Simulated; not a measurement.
Level of theory: DFT PBE, scalar-relativistic, plane waves, PAW. Settings: cutoff 420 eV, Γ-centred meshes no coarser than 0.19 Å⁻¹ for metals and 0.3 Å⁻¹ for insulators (2π included), Gaussian smearing.

Temperature and zero-point effects are left out. Only the structures computed here compete, so a lower one can exist. The k mesh leaves about 4 meV/atom of noise in metals. No run is spin-polarised.

3 distinct structures were compared, and only named types are asked about.

Question: Which is lower for P2Ru, the marcasite or the cubic Laves (C15) structure, and by how much?

Answer: The marcasite structure, by 1404 meV/atom. It takes 14.7 Å³/atom against 13.6.

Timing: 6 of the runs behind this (PBE cell relaxation) needed 17 s to 2.5 min of wall time each (median 65 s), on 1 to 4 threads of various Arm Neoverse and Intel Xeon processors (where recorded). Some shared hosts; development build.
